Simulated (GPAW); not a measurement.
Crystal: CrN.

```
Cr N
1.0
     2.93230    0.00000    0.00000
     0.00000    2.93230    0.00000
     0.00000    0.00000    4.13465
Cr N
2 2
Cartesian
  1.4662 0.0000 1.1159
  0.0000 1.4662 3.0188
  0.0000 1.4662 0.9716
  1.4662 0.0000 3.1630
```

The cell is a database's computed one.

Base run:

```yaml
Program: GPAW 26.7.0
Functional: PBEsol
Potentials_or_basis: PAW data sets generated in the run's folder for this functional
Cutoff: 800 eV
Basis: pw
k_mesh: 9 × 9 × 7
Occupations: fermi-dirac, width 0.05 eV
Spin: collinear spin, ferromagnetic start
Starting_moments: "[3.0, 3.0, 0.0, 0.0] μB"
```

Its results: pressure -11.0 GPa; net moment 4.46 μB per cell; site moments Cr +2.14; N -0.03 μB; largest force 0.275 eV/Å.

Task: The run is repeated on the same cell with these changes: k mesh from 9 × 9 × 7 to 6 × 6 × 4. What comes out?

Result: Pressure -11.5 GPa; net moment 4.43 μB per cell; site moments Cr +2.12; N -0.03 μB; largest force 0.241 eV/Å.

Caveats: some runs use coarse meshes; only a ferromagnetic start was run, and an antiferromagnetic order may lie lower in energy.

Wall times with 4 atoms in the input: PBEsol single point, 1.7 min; PBEsol band structure, 1.9 min. They ran on one thread of Arm Neoverse V2. Each time covers all that its run computed. The hosts were shared with other jobs, which can slow a run.
